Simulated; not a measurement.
## Relaxing Ta2Ni

Theory: DFT PBEsol, scalar-relativistic, plane waves, PAW. Run with 420 eV cutoff, 10×10×10 k-mesh, Gaussian smearing of 0.10 eV, no spin polarisation.

What was changed: relaxed at 25 GPa.

Spin–orbit coupling is left out, which can shift energies with elements as heavy as these.

Other phases may be more stable at this pressure.

Command:

```bash
dft run input.yaml --threads 1 --pin off --max-ram 2560MiB --backend cpu --events-out ev --progress --plain --runs-dir out
```

Input:

```yaml
crystal:
  lattice:
    - [-2.988269293, 2.988269293, 2.3322129682]
    - [2.988269293, -2.988269293, 2.3322129682]
    - [2.988269293, 2.988269293, -2.3322129682]
  atoms:
    - { symbol: Ta, position: [0.1584642705, 0.6584642705, 0.8169285409] }
    - { symbol: Ta, position: [0.6584642705, 0.8415357295, 0.5] }
    - { symbol: Ta, position: [0.8415357295, 0.3415357295, 0.1830714591] }
    - { symbol: Ta, position: [0.3415357295, 0.1584642705, 0.5] }
    - { symbol: Ni, position: [0.75, 0.75, 0.0] }
    - { symbol: Ni, position: [0.25, 0.25, 0.0] }
basis:
  ecutwfc: 420
kpoints:
  mp_grid: { grid: [10, 10, 10] }
hamiltonian:
  xc: pbesol
scf:
  occupations: { method: gaussian, width: 0.1 }
output:
  forces: true
  stress: true
  eigenvalues: true
relax:
  adjacent_minimum: "off"
  f_tol: 0.008
  max_steps: 50
  cell: { stress_tol: 0.08, p_target: 25.0 }
```

F is the free energy. Steps run on the plane waves of an earlier cell, but the last one, and at times one on the way, on a freshly chosen basis, so a repeated geometry can differ a little in energy. The relaxation lowers the enthalpy F + PV at the target pressure, so F itself can rise.

Steps:

```csv
step,F − F(1) (eV),largest force component (eV/Å),V (Å³/atom),P (GPa)
1,0.0000,0.058,13.884,25.70
2,-0.0395,0.072,13.926,24.60
3,-0.0283,0.002,13.914,24.96
4,-0.0284,0.002,13.914,24.96
```

Relaxed structure:

```cif
data_structure
_symmetry_space_group_name_H-M 'P 1'
_symmetry_Int_Tables_number 1
_cell_length_a 4.8303
_cell_length_b 4.8303
_cell_length_c 4.8303
_cell_angle_alpha 103.498
_cell_angle_beta 103.498
_cell_angle_gamma 122.220
_cell_volume 83.48
loop_
_atom_site_label
_atom_site_type_symbol
_atom_site_fract_x
_atom_site_fract_y
_atom_site_fract_z
_atom_site_occupancy
Ta1 Ta 0.15815 0.65815 0.81630 1
Ta2 Ta 0.65815 0.84185 0.50000 1
Ta3 Ta 0.84185 0.34185 0.18370 1
Ta4 Ta 0.34185 0.15815 0.50000 1
Ni1 Ni 0.75000 0.75000 0.00000 1
Ni2 Ni 0.25000 0.25000 0.00000 1
```

It takes space group I4/mcm (No. 140, tetragonal). Conventional cell: a = 5.981 Å, b = 5.981 Å, c = 4.667 Å, α = 90.00°, β = 90.00°, γ = 90.00°. Around Ta (site symmetry m2m) lie 4 Ni at 2.54 Å and 3 Ta at 2.68 to 2.80 Å. Ni (site symmetry 422) is surrounded by 2 Ni at 2.33 Å and 8 Ta at 2.54 Å.

The run converged. The run took 110 s on 1 thread of Arm Neoverse V2, with other jobs on the host, peak memory 0.6 GiB.